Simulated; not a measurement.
Method: DFT PBE, scalar-relativistic, plane waves, PAW.

Plane waves to 420 eV, a k mesh through Γ of 9×9×9 on the computed 8-atom cell and Gaussian smearing (0.10 eV); collinear spin from starting moments 0 3.77 0 0 0 0 0 0 μB.

```
Zr Fe F
1.0
     2.81588    1.62575    4.58160
    -2.81588    1.62575    4.58160
     0.00000   -3.25149    4.58160
Zr Fe F
1 1 6
Cartesian
  0.0000 0.0000 6.8724
  0.0000 0.0000 0.0000
  1.1715 -1.1616 8.0323
  -0.4202 -1.5953 5.7125
  -1.5917 -0.4337 8.0323
  1.5917 0.4337 5.7125
  -1.1715 1.1616 5.7125
  0.4202 1.5953 8.0323
```

Problem. Is this geometry at equilibrium? Which atom feels the largest force?

Solution. It isn't. Atom 5 (F) feels (-0.05, 0.04, -0.01) eV/Å, 0.062 eV/Å in size, and symmetry-related atoms feel the same size.

Problem. Give all forces and the stress.

Solution.
```csv
atom,Fx,Fy,Fz
Zr1,0.000,0.000,0.000
Fe2,0.000,0.000,0.000
F3,-0.013,-0.059,-0.011
F4,-0.058,-0.019,0.011
F5,-0.045,0.041,-0.011
F6,0.045,-0.041,0.011
F7,0.013,0.059,0.011
F8,0.058,0.019,-0.011
```
Stress (GPa, compression positive):
```
2.74 0.00 0.00
0.00 2.74 0.00
0.00 0.00 2.87
```

The cell holds one magnetic atom, so it can only be ferromagnetic; an antiferromagnetic order may lie lower.

Cost: 1 run of about 4.2 core-minutes, on Arm Neoverse V2 (shared hosts).